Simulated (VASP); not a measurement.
# HfO2 (Fm-3m) in VASP: notebook

The runs below take HfO2 through single point, with PBE.

Program: VASP 6.6.1. These are calculated values, not measurements. Logs are shortened: lines on timing, memory, paths and dates and some standing lists are left out, and cuts for length are marked.

## Step 1: Starting point

It takes space group Fm-3m (No. 225, cubic). The conventional cell has a = 5.115 Å, b = 5.115 Å, c = 5.115 Å, α = 90.00°, β = 90.00°, γ = 90.00°. Around Hf (site symmetry m-3m) lie 8 O at 2.21 Å. Around O (site symmetry -43m) lie 4 Hf at 2.21 Å.

Measurements of this composition are mostly on another form, of space group No. 14.

## Step 2: Single point, PBE

File INCAR:

```
ADDGRID  = False        
ALGO     = Normal         # electronic algorithm
EDIFF    = 1E-7           # SCF threshold, eV
ENCUT    = 500            # plane-wave cutoff, eV
GGA      = PE             # functional
ISIF     = 2              # what is computed and relaxed
ISMEAR   = 0              # smearing method
LASPH    = True           # aspherical terms in the spheres
LCHARG   = False          # write CHGCAR
LREAL    = Auto         
LWAVE    = False          # write WAVECAR
NELM     = 100            # most SCF steps
PREC     = Accurate       # precision mode
SIGMA    = 0.05           # smearing width, eV
```

File KPOINTS:

```
k-points
0
Gamma
  9 9 9
```

File POSCAR:

```
HfO2
1.0
    0.0000000000      2.5575000000      2.5575000000
    2.5575000000      0.0000000000      2.5575000000
    2.5575000000      2.5575000000      0.0000000000
Hf O
1 2
Direct
    0.0043290000      0.0365390000     -0.0536760000
    0.7378460000      0.7681010000      0.7539370000
    0.2618940000      0.2143190000      0.2323620000
```

Potentials or basis: VASP PAW PBE potentials, release 64 (Hf_pv, O).

Run with:

```sh
$ cat potpaw_PBE.64/Hf_pv/POTCAR potpaw_PBE.64/O/POTCAR > POTCAR
$ mpirun -np 1 vasp_std > vasp.out
```

OUTCAR:

```text
EDIFF = 1E-7
   ENCUT = 500
   GGA = PE
   ISIF = 2
   ISMEAR = 0
   LASPH = True
   LREAL = Auto
   NELM = 100
   PREC = Accurate

 Found    365 irreducible k-points:

 Following reciprocal coordinates:
            Coordinates               Weight
  0.000000  0.000000  0.000000      1.000000
  0.111111  0.000000  0.000000      2.000000
  0.000000  0.111111  0.000000      2.000000
  0.000000  0.000000  0.111111      2.000000
  0.111111  0.111111  0.111111      2.000000
  0.222222  0.000000  0.000000      2.000000
   k-points           NKPTS =    365   k-points in BZ     NKDIM =    365   number of bands    NBANDS=     15
   number of dos      NEDOS =    301   number of ions     NIONS =      3
   total plane-waves  NPLWV =  21952
   dimension x,y,z NGX =    28 NGY =   28 NGZ =   28
   dimension x,y,z NGXF=    56 NGYF=   56 NGZF=   56
   ions per type =               1   2
   NGX,Y,Z   is equivalent  to a cutoff of  12.87, 12.87, 12.87 a.u.
   NGXF,Y,Z  is equivalent  to a cutoff of  25.74, 25.74, 25.74 a.u.
 SYSTEM =  unknown system
   PREC   = accura    normal or accurate (medium, high low for compatibility)
   ISTART =      0    job   : 0-new  1-cont  2-samecut
   ICHARG =      2    charge: 1-file 2-atom 10-const
   ISPIN  =      1    spin polarized calculation?
   LNONCOLLINEAR =      F non collinear calculations
   LSORBIT =      F    spin-orbit coupling
   LASPH  =      T    aspherical Exc in radial PAW
   ENCUT  =  500.0 eV  36.75 Ry    6.06 a.u.   6.59  6.59  6.59*2*pi/ulx,y,z
   NELM   =    100;   NELMIN=  2; NELMDL= -5     # of ELM steps
   EDIFF  = 0.1E-06   stopping-criterion for ELM
   LREAL  =      T    real-space projection
   EDIFFG = 0.1E-05   stopping-criterion for IOM
   NSW    =      0    number of steps for IOM
   IBRION =     -1    ionic relax: 0-MD 1-quasi-New 2-CG
   NFREE  =      0    steps in history (QN), initial steepest desc. (CG)
   ISIF   =      2    stress and relaxation
   ISYM   =      2    0-nonsym 1-usesym 2-fastsym
   POTIM  = 0.5000    time-step for ionic-motion
   TEBEG  =    0.0;   TEEND  =   0.0 temperature during run
   PSTRESS=    0.0 pullay stress
   NELECT =      22.0000    total number of electrons
   NUPDOWN=      -1.0000    fix difference up-down
   EMIN   =  10.00;   EMAX   =-10.00  energy-range for DOS
   EFERMI =   0.00;   METHOD = LEGACY
   ISMEAR =     0;   SIGMA  =   0.05  broadening in eV -4-tet -1-fermi 0-gaus
   EFERMI_NEDOS =   21; number of points for ismear=-14 and -15
   IALGO  =     38    algorithm
   IMIX   =      4    mixing-type and parameters
     AMIX     =   0.40;   BMIX     =  1.00
     AMIX_MAG =   1.60;   BMIX_MAG =  1.00
  volume/ion in A,a.u.               =      11.15        75.26
  Fermi-wavevector in a.u.,A,eV,Ry     =   1.423607  2.690227 27.574337  2.026657
  Thomas-Fermi vector in A             =   2.544186
   LORBIT       =      0    0 simple, 1 ext, 2 COOP (PROOUT), +10 PAW based schemes
   GGA     = PE    functional components
   LHFCALC =     F    Hartree Fock is set to
   AEXX    =    0.0000 exact exchange contribution
   IVDW    =     0    specifies the selected vdW correction
   LEPSILON=     F    determine dielectric tensor
   LRPA    =     F    only Hartree local field effects (RPA)
 non-spin polarized calculation
 Gauss-broadening in eV      SIGMA  =   0.05
  energy-cutoff  :      500.00
  volume of cell :       33.46
 maximum number of plane-waves:       869
   NGX = 13   NGY = 13   NGZ = 13

 number of electron      22.0000001 magnetization

 Free energy of the ion-electron system (eV)
  ---------------------------------------------------
  ext. energy  EPLUGINS =         0.00000000
  ---------------------------------------------------
  free energy    TOTEN  =       -30.02609952 eV

  energy without entropy =      -30.02609952  energy(sigma->0) =      -30.02609952

 E-fermi :   4.4371     XC(G=0): -11.6870

 val. band max:        4.1797297200   @ k =   0.1111  -0.4444  -0.4444
 cond. band min:       7.8774469750   @ k =   0.4444  -0.2222  -0.2222
 fundamental gap:      3.6977172549
 Fermi energy:         4.4370646878

 k-point     1 :       0.0000    0.0000    0.0000
  band No.  band energies     occupation
      1     -25.7420      2.00000
      2     -25.6926      2.00000
      3     -25.6646      2.00000
      4     -14.5703      2.00000
      5     -11.6675      2.00000
      6      -1.3232      2.00000
      7      -1.1835      2.00000
      8      -0.7728      2.00000
      9       3.2045      2.00000
     10       3.2273      2.00000
     11       3.5481      2.00000
     12       7.9498      0.00000
     13       8.3153      0.00000
     14       9.4889      0.00000
     15      13.4066      0.00000

 k-point     2 :       0.1111    0.0000    0.0000
  band No.  band energies     occupation
      1     -25.7506      2.00000
      2     -25.7296      2.00000
      3     -25.6813      2.00000
      4     -14.4038      2.00000
      5     -11.7925      2.00000
      6      -1.1580      2.00000
      7      -1.0410      2.00000
      8      -0.5209      2.00000
      9       2.7820      2.00000
     10       3.1318      2.00000
     11       3.2971      2.00000
     12       8.1369      0.00000
     13       8.5071      0.00000
     14       9.9340      0.00000
     15      13.0961      0.00000

 k-point     3 :       0.0000    0.1111    0.0000
  band No.  band energies     occupation
      1     -25.7814      2.00000
      2     -25.7017      2.00000
      3     -25.6702      2.00000
      4     -14.4387      2.00000
      5     -11.7677      2.00000
      6      -1.2138      2.00000
      7      -1.1229      2.00000
      8      -0.5005      2.00000
      9       2.9224      2.00000
     10       3.0666      2.00000
     11       3.3557      2.00000
     12       8.1568      0.00000
     13       8.4208      0.00000
     14      10.0477      0.00000
     15      12.9215      0.00000

 k-point     4 :       0.0000    0.0000    0.1111
  band No.  band energies     occupation
      1     -25.7724      2.00000
      2     -25.7134      2.00000
      3     -25.6709      2.00000
      4     -14.4230      2.00000
      5     -11.7798      2.00000
      6      -1.1987      2.00000
      7      -1.0520      2.00000
      8      -0.5377      2.00000
      9       2.9594      2.00000
     10       3.0475      2.00000
     11       3.2732      2.00000
     12       8.1961      0.00000
     13       8.4128      0.00000
     14       9.9941      0.00000
     15      13.0815      0.00000

 k-point     5 :       0.1111    0.1111    0.1111
  band No.  band energies     occupation
      1     -25.7508      2.00000
      2     -25.7227      2.00000
      3     -25.6913      2.00000
      4     -14.3920      2.00000
      5     -11.7971      2.00000
      6      -1.1543      2.00000
      7      -1.0131      2.00000
      8      -0.5128      2.00000
      9       2.7535      2.00000
     10       3.1083      2.00000
     11       3.2880      2.00000
     12       8.1802      0.00000
     13       8.5095      0.00000
     14       9.8947      0.00000
     15      13.1025      0.00000

 k-point     6 :       0.2222    0.0000    0.0000
  band No.  band energies     occupation
      1     -25.8566      2.00000
      2     -25.7592      2.00000
      3     -25.6990      2.00000
      4     -13.9783      2.00000
      5     -12.0789      2.00000
      6      -0.7655      2.00000
      7      -0.7049      2.00000
      8       0.1657      2.00000
      9       2.1082      2.00000
     10       2.7070      2.00000
     11       2.7585      2.00000
     12       8.4503      0.00000
     13       8.8901      0.00000
     14      10.5367      0.00000
     15      12.6215      0.00000

 [... further k-points ...]

------------------------ aborting loop because EDIFF is reached ----------------------------------------

  FORCE on cell =-STRESS in cart. coord.  units (eV):
  Direction    XX          YY          ZZ          XY          YZ          ZX
  --------------------------------------------------------------------------------------
  -------------------------------------------------------------------------------------
  Total       -0.0414530     -0.6838212     -0.5728521      0.4612032      0.6859001     -0.0894767
  in kB       -1.9851341    -32.7473537    -27.4331823     22.0864516     32.8469082     -4.2849277
  external PRESSURE =     -20.7218900 kB  Pullay stress =       0.0000000 kB

 VOLUME and BASIS-vectors are now :
 -----------------------------------------------------------------------------
  energy-cutoff  :      500.00
  volume of cell :       33.46
      direct lattice vectors                 reciprocal lattice vectors
     0.000000000  2.557500000  2.557500000    -0.195503421  0.195503421  0.195503421
     2.557500000  0.000000000  2.557500000     0.195503421 -0.195503421  0.195503421
     2.557500000  2.557500000  0.000000000     0.195503421  0.195503421 -0.195503421

 POSITION                                       TOTAL-FORCE (eV/Angst)
 -----------------------------------------------------------------------------------
      2.51367      2.43130      0.10452         0.161043      0.110924     -0.264173
      3.89261      3.81524      3.85146        -1.629529     -0.104085     -0.541326
      1.14239      1.26406      1.21791         1.468486     -0.006840      0.805499
 -----------------------------------------------------------------------------------
    total drift:                                0.000478      0.001976      0.000257

  FREE ENERGIE OF THE ION-ELECTRON SYSTEM (eV)
  ---------------------------------------------------
  free  energy   TOTEN  =       -30.0260995214 eV

  energy  without entropy=      -30.0260995214  energy(sigma->0) =      -30.02609952
```

Run time: 9.7 min. Hardware: 1 thread of AMD EPYC 7R43 (Zen 3), shared host; peak memory 0.2 GiB.

These settings aren't checked as converged: the numbers below hold their error.

What came out:

| Item | Value |
| --- | --- |
| Free energy | -30.0261 eV |
| Pressure | -2.1 GPa |
| Largest force | 1.720 eV/Å |
| Band gap on the k mesh | 3.70 eV, indirect (least direct gap 3.75 eV) |

Caveat: spin-orbit coupling is left out, which moves the levels of the heavy elements; an odd mesh through Γ misses points on the zone boundary, where band edges often lie.

## Step 3: Single point, PBE

INCAR, as its differences from that of step 2:

```diff
@@ -2,3 +2,3 @@
 ALGO     = Normal         # electronic algorithm
-EDIFF    = 1E-7           # SCF threshold, eV
+EDIFF    = 1E-5           # SCF threshold, eV
 ENCUT    = 500            # plane-wave cutoff, eV
@@ -9,3 +9,3 @@
 LCHARG   = False          # write CHGCAR
-LREAL    = Auto         
+LREAL    = False          # projectors in reciprocal space
 LWAVE    = False          # write WAVECAR
```

KPOINTS is that of step 2.

File POSCAR:

```
HfO2
1.0
    0.0000000000      2.5575000000      2.5575000000
    2.5575000000      0.0000000000      2.5575000000
    2.5575000000      2.5575000000      0.0000000000
Hf O
1 2
Direct
    0.0000000000      0.0000000000      0.0000000000
    0.7500000000      0.7500000000      0.7500000000
    0.2500000000      0.2500000000      0.2500000000
```

Potentials or basis: VASP PAW PBE potentials, release 64 (Hf_pv, O).

Run with:

```sh
$ cat potpaw_PBE.64/Hf_pv/POTCAR potpaw_PBE.64/O/POTCAR > POTCAR
$ mpirun -np 1 vasp_std > vasp.out
```

It took 34 s on 1 thread of AMD EPYC 7R43 (Zen 3), shared host; peak memory 0.13 GiB.

These settings aren't checked as converged: the numbers below hold their error.

What came out:

```yaml
Free_energy: -30.2337 eV
Pressure: -6.1 GPa
Band_gap_on_the_k_mesh: 3.84 eV, indirect (least direct gap 3.95 eV)
```

Caveat: spin-orbit coupling is left out, which moves the levels of the heavy elements; an odd mesh through Γ misses points on the zone boundary, where band edges often lie.

## Step 4: Single point, PBE

INCAR is that of step 3.

KPOINTS is that of step 3.

File POSCAR:

```
HfO2
1.0
    0.0000000000      2.5575000000      2.5575000000
    2.5575000000      0.0000000000      2.5575000000
    2.5575000000      2.5575000000      0.0000000000
Hf O
1 2
Direct
    0.0043290000      0.0365390000     -0.0536760000
    0.7378460000      0.7681010000      0.7539370000
    0.2618940000      0.2143190000      0.2323620000
```

Run with:

```sh
$ cat potpaw_PBE.64/Hf_pv/POTCAR potpaw_PBE.64/O/POTCAR > POTCAR
$ mpirun -np 1 vasp_std > vasp.out
```

Run time: 4.7 min. Hardware: 1 thread of AMD EPYC 7R43 (Zen 3), shared host; peak memory 0.26 GiB.

The run converged, but some of its settings lie outside the range that counts as converged, so its numbers aren't taken as properties of the crystal.

What came out:

```yaml
Free_energy: -30.0241 eV
Pressure: -2.1 GPa
Largest_force: 1.724 eV/Å
Band_gap_on_the_k_mesh: 3.70 eV, indirect (least direct gap 3.75 eV)
```

Caveat: spin-orbit coupling is left out, which moves the levels of the heavy elements; an odd mesh through Γ misses points on the zone boundary, where band edges often lie.

## Step 5: Single point, PBE

INCAR, as its differences from that of step 4:

```diff
@@ -2,4 +2,4 @@
 ALGO     = Normal         # electronic algorithm
-EDIFF    = 1E-5           # SCF threshold, eV
-ENCUT    = 500            # plane-wave cutoff, eV
+EDIFF    = 1E-7           # SCF threshold, eV
+ENCUT    = 400            # plane-wave cutoff, eV
 GGA      = PE             # functional
```

File KPOINTS:

```
k-points
0
Gamma
  11 11 11
```

File POSCAR:

```
HfO2
1.0
    0.0000000000      2.5575000000      2.5575000000
    2.5575000000      0.0000000000      2.5575000000
    2.5575000000      2.5575000000      0.0000000000
Hf O
1 2
Direct
    0.0000000000      0.0000000000      0.0000000000
    0.7500000000      0.7500000000      0.7500000000
    0.2500000000      0.2500000000      0.2500000000
```

Run with:

```sh
$ cat potpaw_PBE.64/Hf_pv/POTCAR potpaw_PBE.64/O/POTCAR > POTCAR
$ mpirun -np 1 vasp_std > vasp.out
```

Wall time 32 s (1 thread of AMD EPYC 7R43 (Zen 3), shared host); peak memory 0.11 GiB.

The run converged, but some of its settings lie outside the range that counts as converged, so its numbers aren't taken as properties of the crystal.

What came out:

- Free energy: -30.2687 eV
- Band gap on the k mesh: 3.81 eV, indirect (least direct gap 3.88 eV)

Caveat: the cutoff is under 1.25 times the usual one of these potentials, so pressure, stress and relaxed cells hold a basis-set (Pulay) error; spin-orbit coupling is left out, which moves the levels of the heavy elements; an odd mesh through Γ misses points on the zone boundary, where band edges often lie.

## Step 6: Single point, PBE

INCAR is that of step 5.

KPOINTS is that of step 5.

File POSCAR:

```
HfO2
1.0
    0.0000000000      2.5575000000      2.5575000000
    2.5575000000      0.0000000000      2.5575000000
    2.5575000000      2.5575000000      0.0000000000
Hf O
1 2
Direct
    0.0043290000      0.0365390000     -0.0536760000
    0.7378460000      0.7681010000      0.7539370000
    0.2618940000      0.2143190000      0.2323620000
```

Potentials or basis: VASP PAW PBE potentials, release 64 (Hf_pv, O).

Run with:

```sh
$ cat potpaw_PBE.64/Hf_pv/POTCAR potpaw_PBE.64/O/POTCAR > POTCAR
$ mpirun -np 1 vasp_std > vasp.out
```

Run time: 5.3 min. Hardware: 1 thread of AMD EPYC 7R43 (Zen 3), shared host; peak memory 0.29 GiB.

These settings aren't checked as converged: the numbers below hold their error.

Results:

```yaml
Free_energy: -30.0612 eV
Largest_force: 1.711 eV/Å
Band_gap_on_the_k_mesh: 3.65 eV, indirect (least direct gap 3.73 eV)
```

Caveat: the cutoff is under 1.25 times the usual one of these potentials, so pressure, stress and relaxed cells hold a basis-set (Pulay) error; spin-orbit coupling is left out, which moves the levels of the heavy elements; an odd mesh through Γ misses points on the zone boundary, where band edges often lie.

## Step 7: The reference run

An earlier run on the cell as given: functional PBE; potentials or basis VASP PAW PBE potentials, release 64 (Hf_pv, O); cutoff 520 eV; k mesh 9 × 9 × 9; occupations fermi-dirac, width 0.05 eV; no spin polarisation.

* Pressure: -6.0 GPa
* Band gap on the k mesh: 3.84 eV, indirect (least direct gap 3.95 eV)
